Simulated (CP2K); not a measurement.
Write the native input for CP2K 2026.2 that does the following.

| Property | Result |
| --- | --- |
| Task | atomic charges |
| Functional | LDA |
| Potentials or basis | GTH_POTENTIALS Te GTH-PADE-q6, Sr GTH-PADE-q10; TZVP-MOLOPT-PBE-GTH basis |
| Density cutoff | 8163 eV |
| k mesh | 7 × 7 × 7 |
| Occupations | gaussian, width 0.05 eV |
| Spin | no spin polarisation |
| SCF solver | diagonalisation with k points |
| Quickstep method | GPW |
| EPS_DEFAULT | 1.0E-10 |
| EPS_SCF | 1.0E-6 |
| MAX_SCF | 100 |
| SCF_GUESS | ATOMIC |
| k points reduced by the point group | yes |
| Mesh centred on Gamma | yes |
| CHOLESKY | OFF |
| EPS_EIGVAL | 1.0E-7 |
| MIXING METHOD | BROYDEN_MIXING |
| MIXING ALPHA | 0.4 |
| NBUFFER | 8 |
| NGRIDS | 5 |
| Basis sets | Te TZVP-MOLOPT-PBE-GTH-q6, Sr TZVP-MOLOPT-PBE-GTH-q10 |
| Potentials | Te GTH-PADE-q6 of GTH_POTENTIALS, Sr GTH-PADE-q10 of GTH_POTENTIALS |
| ADDED_MOS | [10] |
| Hirshfeld SHAPE_FUNCTION | DENSITY |
| VORONOI_RADII | COVALENT |
| REL_CUTOFF (Ry) | 60 Ry |
| MIXING BETA (1/bohr) | 1.5 1/bohr |
| CUTOFF of the grids | 600 Ry |

Crystal: SrTe.

```xyz
2
Lattice="4.0879 0.0000 0.0000 0.0000 4.0879 0.0000 0.0000 0.0000 4.0879" Properties=species:S:1:pos:R:3 pbc="T T T"
Te    2.0440    2.0440    2.0440
Sr    0.0000    0.0000    0.0000
```

The cell comes from a database or a generator and needn't be the stable form of this composition.

The input as run:

srte_charges.inp

```
&GLOBAL
  PROJECT srte_charges
  RUN_TYPE ENERGY_FORCE
  PRINT_LEVEL LOW
&END GLOBAL
&FORCE_EVAL
  METHOD QS
  STRESS_TENSOR ANALYTICAL
  &DFT
    BASIS_SET_FILE_NAME BASIS_MOLOPT_UZH
    POTENTIAL_FILE_NAME GTH_POTENTIALS
    &MGRID
      CUTOFF 600
      REL_CUTOFF 60
      NGRIDS 5
    &END MGRID
    &QS
      METHOD GPW
      EPS_DEFAULT 1.0E-10
    &END QS
    &KPOINTS
      SCHEME MONKHORST-PACK 7 7 7
      GAMMA_CENTERED T
      SYMMETRY T
      SYMMETRY_BACKEND SPGLIB
    &END KPOINTS
    &SCF
      SCF_GUESS ATOMIC
      EPS_SCF 1.0E-6
      MAX_SCF 100
      ADDED_MOS 10
      CHOLESKY OFF
      EPS_EIGVAL 1.0E-7
      &DIAGONALIZATION ON
        ALGORITHM STANDARD
      &END DIAGONALIZATION
      &MIXING ON
        METHOD BROYDEN_MIXING
        ALPHA 0.4
        BETA 1.5
        NBUFFER 8
      &END MIXING
      &SMEAR ON
        METHOD GAUSSIAN
        SIGMA [eV] 0.05
      &END SMEAR
    &END SCF
    &XC
      &XC_FUNCTIONAL
        &LDA_X
        &END LDA_X
        &LDA_C_PW
        &END LDA_C_PW
      &END XC_FUNCTIONAL
    &END XC
    &PRINT
      &KPOINTS ON
      &END KPOINTS
      &MULLIKEN ON
      &END MULLIKEN
      &MO ON
        ENERGIES T
        OCCUPATION_NUMBERS T
        &EACH
          QS_SCF 0
        &END EACH
        ADD_LAST NUMERIC
      &END MO
      &LOWDIN ON
      &END LOWDIN
      &HIRSHFELD ON
        SHAPE_FUNCTION DENSITY
      &END HIRSHFELD
      &VORONOI ON
        VORONOI_RADII COVALENT
      &END VORONOI
    &END PRINT
  &END DFT
  &SUBSYS
    &CELL
      A 4.0879160000 0.0000000000 0.0000000000
      B 0.0000000000 4.0879160000 0.0000000000
      C 0.0000000000 0.0000000000 4.0879160000
      PERIODIC XYZ
    &END CELL
    &COORD
      Te  2.0439580000 2.0439580000 2.0439580000
      Sr  0.0000000000 0.0000000000 0.0000000000
    &END COORD
    &KIND Te
      BASIS_SET TZVP-MOLOPT-PBE-GTH-q6
      POTENTIAL GTH-PADE-q6
    &END KIND
    &KIND Sr
      BASIS_SET TZVP-MOLOPT-PBE-GTH-q10
      POTENTIAL GTH-PADE-q10
    &END KIND
    &PRINT
      &ATOMIC_COORDINATES ON
      &END ATOMIC_COORDINATES
      &CELL ON
      &END CELL
      &SYMMETRY ON
      &END SYMMETRY
    &END PRINT
  &END SUBSYS
  &PRINT
    &FORCES ON
    &END FORCES
    &STRESS_TENSOR ON
    &END STRESS_TENSOR
  &END PRINT
&END FORCE_EVAL
```

Potentials or basis: GTH_POTENTIALS Te GTH-PADE-q6, Sr GTH-PADE-q10; TZVP-MOLOPT-PBE-GTH basis.

The run is started by

```console
$ OMP_NUM_THREADS=1 cp2k.psmp -i srte_charges.inp -o srte_charges.out
```

Results of the run:

- Pressure: -2.9 GPa
- Band gap on the k mesh: 0.69 eV, direct
- Mulliken charges: Te -0.69; Sr +0.69 e
- Hirshfeld charges: Te -0.21; Sr +0.21 e
- Voronoi charges: Te +0.30; Sr -0.30 e

Caveat: Mulliken charges move with the basis; spin-orbit coupling is left out, which moves the levels of the heavy elements; an odd mesh through Γ misses points on the zone boundary, where band edges often lie; the basis of atomic orbitals isn't converged, which shifts pressures, moduli and gaps.

Run time: 10 s on 1 thread of Intel(R) Xeon(R) Platinum 8488C (Sapphire Rapids) (shared host), peak memory 0.36 GiB.
